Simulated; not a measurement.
**Relaxation of Ga₂Cu**

The calculation used an electronic-structure code, DFT PBEsol, scalar-relativistic, plane waves, PAW. Run with 420 eV cutoff, 16×16×8 k-mesh, Gaussian smearing of 0.10 eV, no spin polarisation.

What was changed: uniaxial strain along c, with a, b and atoms relaxed: +1.5 %.

Input:

```yaml
crystal:
  lattice:
    - [2.7935427946, 0.0, 0.0]
    - [0.0, 2.7935427946, 0.0]
    - [0.0, 0.0, 5.8287041126]
  atoms:
    - { symbol: Ga, position: [0.5, 0.5, 0.2832685608] }
    - { symbol: Ga, position: [0.5, 0.5, 0.7167314392] }
    - { symbol: Cu, position: [0.0, 0.0, 0.0] }
basis:
  ecutwfc: 420
kpoints:
  mp_grid: { grid: [16, 16, 8] }
hamiltonian:
  xc: pbesol
scf:
  occupations: { method: gaussian, width: 0.1 }
output:
  forces: true
  stress: true
  eigenvalues: true
relax:
  adjacent_minimum: "off"
  f_tol: 0.008
  max_steps: 40
  cell: { stress_tol: 0.05, fix: [c, angles] }
```

F is the free energy. Steps run on the plane waves of an earlier cell, but the last one, and at times one on the way, on a freshly chosen basis, so a repeated geometry can differ a little in energy. The held parts of the cell keep their stress, so P needn't end at zero.

Steps:

```json
{"step": "1", "F − F(1) (eV)": "0.0000", "largest force component (eV/Å)": "0.082", "V (Å³/atom)": "15.162", "P (GPa)": "-0.76"}
{"step": "2", "F − F(1) (eV)": "-0.0005", "largest force component (eV/Å)": "0.025", "V (Å³/atom)": "15.147", "P (GPa)": "-0.76"}
{"step": "3", "F − F(1) (eV)": "-0.0006", "largest force component (eV/Å)": "0.000", "V (Å³/atom)": "15.141", "P (GPa)": "-0.76"}
{"step": "4", "F − F(1) (eV)": "-0.0006", "largest force component (eV/Å)": "0.000", "V (Å³/atom)": "15.141", "P (GPa)": "-0.76"}
```

Relaxed structure:

```yaml
crystal:
  lattice:
    - [2.79160, 0.00000, 0.00000]
    - [0.00000, 2.79160, 0.00000]
    - [0.00000, 0.00000, 5.82870]
  atoms:
    - { symbol: Ga, position: [0.50000, 0.50000, 0.28447] }
    - { symbol: Ga, position: [0.50000, 0.50000, 0.71553] }
    - { symbol: Cu, position: [0.00000, 0.00000, 0.00000] }
```

It takes space group P4/mmm (No. 123, tetragonal). Conventional cell: a = 2.792 Å, b = 2.792 Å, c = 5.829 Å, α = 90.00°, β = 90.00°, γ = 90.00°. Ga (site symmetry 4mm) has 5 Ga at 2.51 to 2.79 Å and 4 Cu at 2.58 Å as nearest neighbours. Around Cu (site symmetry 4/mmm) lie 8 Ga at 2.58 Å and 4 Cu at 2.79 Å.

The run converged. The run took roughly 110 core-seconds.